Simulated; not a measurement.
## GaN: the effect of functional

Crystal: GaN.

```
Ga N
1.0
     0.00000    2.16333    2.16333
     2.16333    0.00000    2.16333
     2.16333    2.16333    0.00000
Ga N
1 1
Direct
  0.00000 0.00000 0.00000
  0.50000 0.50000 0.50000
```

Measurements of this composition are mostly on another form, of space group No. 186.

The cell isn't the ideal one: volume scaled by 1.04.

Alike in all runs:

| Property | Result |
| --- | --- |
| Program | unnamed code |
| Task | single point |
| Potentials or basis | all-electron LAPW, scalar-relativistic |
| Basis error allowed | 0.001 eV/atom |
| k mesh | 11 × 11 × 11 |
| Occupations | fermi-dirac, width 0.05 eV |
| Spin | no spin polarisation |

```csv
functional,cutoff,gap on the mesh (eV),pressure (GPa)
LDA,338 eV (chosen from the basis error),0.11,-19.8
PBEsol,337 eV (chosen from the basis error),0.25,-14.6
r2SCAN,337 eV (chosen from the basis error),?,?
```

Problem. What does the run with functional r2SCAN give?

Solution. gap on the mesh 0.81 eV; pressure -15.6 GPa.

Caveats: an odd mesh through Γ misses points on the zone boundary, where band edges often lie.

Runs at the PBE level aren't shown here.

Wall time of the runs with 2 atoms in the input: LDA single point, 10 s; PBEsol single point, 10 s; r2SCAN single point, 15 s. They ran on one thread of Arm Neoverse V1. Each time covers all that its run computed. The hosts were shared with other jobs. The program was a development build.
